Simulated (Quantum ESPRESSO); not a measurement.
SnSeS under changes of volume

One of the cells (25.975 Å³/atom); the others are scaled copies at fixed shape and fractional positions:

```
Sn Se S
1.0
     3.76020    0.00000    0.00000
    -1.88010    3.25643    0.00000
     0.00000    0.00000    6.36403
Sn Se S
1 1 1
Direct
  0.33333 0.66667 0.00765
  0.00000 0.00000 0.75771
  0.66667 0.33333 0.23464
```

The cell comes from a database or a generator and needn't be the stable form of this composition.

```yaml
Program: Quantum ESPRESSO 7.5
Functional: PBEsol
Potentials_or_basis: GBRV 1.5 PBEsol
Cutoff: 925 eV
Density_cutoff: 7401 eV
k_mesh: 8 × 8 × 4
Occupations: fermi-dirac, width 0.05 eV
Spin: no spin polarisation
```

```tsv
volume (Å³/atom)	energy over the lowest point (meV/atom)	pressure (GPa)	gap on the mesh (eV)	largest force (eV/Å)
24.417	?	?	?	?
24.936	4.66	2.2	0.99	0.473
25.456	0.00	0.6	0.96	0.252
25.975	0.09	-0.8	0.92	0.053
26.495	4.43	-2.0	0.89	0.137
27.015	12.53	-3.1	0.85	0.308
27.534	23.97	-4.1	0.82	0.464
```

**Question.** What does the run at 24.417 Å³/atom give?

**Answer.** Energy over the lowest point 14.68 meV/atom; pressure 3.9 GPa; gap on the mesh 1.03 eV; largest force 0.714 eV/Å.

Worked out: A Birch-Murnaghan fit of order 3 (a polynomial in V^(-2/3)) to the other rows has its minimum at 25.70 Å³/atom with B0 = V·E''(V) = 69 GPa and B' = 4.8 at fixed shape and positions, which overstates the stiffness. It gives 14.65 meV/atom at 24.417 Å³/atom, against the run's 14.68, and -dE/dV = 4.0 GPa, against 3.9. A straight line through the other rows of the gap, of slope -1.74 eV per unit of ln V, extrapolates to 1.03 eV, against the run's 1.03.

Energies are extrapolated to zero smearing.

Caveats: spin-orbit coupling is left out, which moves the levels of the heavy elements; this functional lacks dispersion, which binds the layers, so the pressure and a relaxed spacing across them are unreliable.

A mesh can miss the band edges.

Cost: 7 timed runs behind this (PBEsol single point; inputs of 3 atoms) took 45 to 59 s of wall time each (median 47 s), on 2 MPI ranks of Arm Neoverse V1. Launch command: `OMP_NUM_THREADS=1 mpirun -n 2 pw.x -nk 2 -in pw.in > pw.out`. The hosts were shared with other jobs, which can slow a run.
